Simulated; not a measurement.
# Two-dimensional strain map in Na₂S

Theory: DFT r2SCAN, scalar-relativistic, plane waves, PAW. The runs took a 500 eV cutoff, a Γ-centred 6×6×6 mesh and Gaussian smearing (0.05 eV). No spin polarisation. Energies are free energies at this smearing, counted from the undisturbed cell; pressure is positive in compression.

Zero of the scan (as given, not relaxed at this level; it stands at -0.2 GPa):

```
Na S
1.0
     0.00000    3.26300    3.26300
     3.26300    0.00000    3.26300
     3.26300    3.26300    0.00000
Na S
2 1
Direct
  0.25000 0.25000 0.25000
  0.75000 0.75000 0.75000
  0.00000 0.00000 0.00000
```

The cell is strained by p along both x and y and by q along z, fractional coordinates fixed. Points are written (p, q).

Energy above the undisturbed cell in meV/atom (a dash: not computed):

```csv
p \ q,-0.080,-0.040,0.000,0.040,0.080
-0.080,157.9,106.8,76.0,63.5,67.5
-0.040,65.3,–,16.1,–,28.7
0.000,25.9,5.6,0.0,7.5,27.0
0.040,27.9,–,–,–,–
0.080,62.2,–,62.6,–,104.1
```

Pressure in GPa:

```
 p \ q  -0.080  -0.040  0.000  0.040  0.080
-0.080    12.7     9.5    6.8    4.6    2.7
-0.040     6.8       –    2.7      –   -0.2
 0.000     2.7     1.1   -0.2   -1.3   -2.2
 0.040    -0.2       –      –      –      –
 0.080    -2.2       –   -3.5      –   -4.4
```

Gap on the k-mesh in eV:

```csv
p \ q,-0.080,-0.040,0.000,0.040,0.080
-0.080,4.06,3.83,3.59,3.34,3.09
-0.040,3.64,–,3.33,–,2.91
0.000,3.26,3.16,3.06,2.90,2.73
0.040,2.92,–,–,–,–
0.080,2.61,–,2.47,–,2.35
```

Timing: 17 of the runs behind this (r2SCAN single point; inputs of 3 atoms) took 1.9 to 4.8 s of wall time each (median 3.7 s), on one thread (processor not recorded). The program was a development build.
